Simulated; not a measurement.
**PtS: the effect of functional**

The system is PtS.

```xyz
4
Lattice="3.4945 0.0000 0.0000 0.0000 3.4945 0.0000 0.0000 0.0000 6.1163" Properties=species:S:1:pos:R:3 pbc="T T T"
Pt    0.0000    1.7472    0.0000
Pt    1.7472    0.0000    3.0581
S     0.0000    0.0000    1.5291
S     0.0000    0.0000    4.5872
```

The cell comes from a database or a generator and needn't be the stable form of this composition.

Alike in all runs:

- Program: an electronic-structure code
- Task: band structure
- Potentials or basis: all-electron LAPW, scalar-relativistic
- Cutoff: 281 eV (chosen from the basis error)
- Basis error allowed: 0.002 eV/atom
- k mesh: 8 × 8 × 5
- Occupations: fermi-dirac, width 0.05 eV
- Spin: no spin polarisation

```csv
functional,gap on the mesh (eV),pressure (GPa)
PBEsol,?,?
LDA,0.41,-5.9
r2SCAN,0.81,0.0
```

**Question.** What does the run with functional PBEsol give?

**Answer.** gap on the mesh 0.45 eV; pressure -3.0 GPa.

Caveats: spin-orbit coupling is left out, which moves the levels of the heavy elements.

Wall times with 4 atoms in the input: LDA band structure, 40 s; PBEsol band structure, 41 s; r2SCAN band structure, 46 s. They ran on 2 threads of Arm Neoverse V2. This isn't a like-for-like benchmark. The hosts were shared, so the times are rough. The program was a development build.
